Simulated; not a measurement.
Input and command of a plane-wave DFT calculation:

```yaml
crystal:
  lattice:
    - [2.0273717651, 1.1705036343, 6.6343427726]
    - [-2.0273717651, 1.1705036343, 6.6343427726]
    - [0.0, -2.3410072687, 6.6343427726]
  atoms:
    - { symbol: In, position: [0.500247, 0.500247, 0.500247] }
    - { symbol: Ga, position: [0.000219, 0.000219, 0.000219] }
    - { symbol: P, position: [0.119575, 0.119575, 0.119575] }
    - { symbol: P, position: [0.629958, 0.629958, 0.629958] }
basis:
  ecutwfc: 60
kpoints:
  mp_grid: { grid: [12, 12, 12] }
hamiltonian:
  xc: r2scan
scf:
  occupations: { method: gaussian, width: 0.02 }
  max_iter: 73
output:
  forces: true
  stress: true
  eigenvalues: true
```

```bash
dft run input.yaml --threads 1 --pin off --max-ram 2560MiB --backend cpu --events-out ev --progress --plain --runs-dir out
```

Processor: Oxide Virtual Turin-like Processor (Zen 5), 1 thread, on a host shared with other jobs.

Task: How long does it run, and how much memory does it take?

Result: About 19 s on 1 thread of Oxide Virtual Turin-like Processor (Zen 5), with other jobs on the host, peak memory 0.42 GiB. It solves 22 bands at 189 k points (the mesh reduced by symmetry) with about 111 plane waves, in 10 SCF iterations.
